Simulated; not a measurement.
Run this with the DFT code, driven from Python and show what comes out.

Script `nb2cs2.py`:
```python
'''How the states of Nb2CS2 follow the Hubbard U.'''

import dft as az
import numpy as np

XC = 'lda'
KGRID = (8, 8, 3)
OCCUPATIONS = 'Marzari-Vanderbilt'
SIGMA = 0.3
BETA = 0.5
SCF_TOL = 1e-09


def count_gap(report):
    # lowest empty less highest filled band, counting bands; zero where they overlap
    return max(report.get('gap_by_band_count_ev') or 0.0, 0.0)


def main() -> None:
    crystal = (
        az.Lattice.from_parameters(3.269, 3.269, 8.547, alpha=90.0, beta=90.0, gamma=120.0)
        .atom('Nb', (1 / 3, 2 / 3, 0.141))
        .atom('Nb', (2 / 3, 1 / 3, 0.859))
        .atom('C', (0.0, 0.0, 0.0))
        .atom('S', (1 / 3, 2 / 3, 0.667))
        .atom('S', (2 / 3, 1 / 3, 0.333))
    )

    setup = crystal.calculation()
    setup = setup.functional(XC)
    setup = setup.kpoints(*KGRID).occupations(OCCUPATIONS, width=SIGMA)
    setup = setup.mixing('broyden', beta=BETA).scf(tolerance=SCF_TOL)
    setup = setup.band_table()
    rows = []
    for u in [1.0, 3.0, 5.0, 7.0]:
        r = setup.hubbard('Nb', 'd', u_eff=u, projectors='atomic').run().report
        shell = r['hubbard']['n_scf']
        rows.append((u, count_gap(r), sum(shell) / len(shell), r['n_iterations']))
    lines = [','.join(['U_eff eV', 'gap by band count eV', 'Nb d occupation (projector)', 'iterations'])] + [','.join(f'{v:.4f}' if isinstance(v, float) else str(v) for v in row) for row in rows]
    print('\n'.join(lines))
    with open('plus_u.csv', 'w') as handle:
        handle.write('\n'.join(lines) + '\n')
    print('eigenvalues of the first occupation matrix at the last U, by spin:')
    for channel in r['hubbard']['n_eig'][0]:
        print('  ', ' '.join(f'{n:.3f}' for n in channel))


if __name__ == '__main__':
    main()
```

Output of `python nb2cs2.py`:
```text
DeckWarning: basis.ecutwfc = 420 eV, auto-derived from the records' recommended cutoffs: set by Nb (normal level)
U_eff eV,gap by band count eV,Nb d occupation (projector),iterations
1.0000,0.0000,6.2294,13
3.0000,0.0000,6.2722,13
5.0000,0.0000,6.3161,13
7.0000,0.0000,6.3606,14
eigenvalues of the first occupation matrix at the last U, by spin:
   0.578 0.597 0.597 0.705 0.705
```
(Warnings from the package without file and line.)

No spin polarisation was allowed. U, its shell and the double counting are chosen to explore, and aren't derived for this compound. For a metal this k-point mesh is coarse: on a finer one energies can move by several to tens of meV an atom and pressures by half a GPa or more, differences at one mesh by less. A gap by band count of zero or less means overlapping bands, a metal. A Hubbard U without spin forces both spins into the same orbitals, which can open a gap or pick a state that a spin-polarised run wouldn't. The structure is a deposited one; some such entries were measured under pressure or heat, so a shift against it needn't be the functional's error alone. Gaps and levels are Kohn-Sham values on a finite set of k-points, without spin-orbit coupling. Shell occupations and the effect of U depend on the projectors; a run with no .spin step is spin-unpolarised, and each U may end in a state that isn't the lowest. Hardware and time: 13 s on 1 thread of Intel(R) Xeon(R) Platinum 8488C (Sapphire Rapids), on a shared host, peak memory 0.45 GiB.

(A comment or docstring line of the script was reworded after the run, the code is as it ran.)
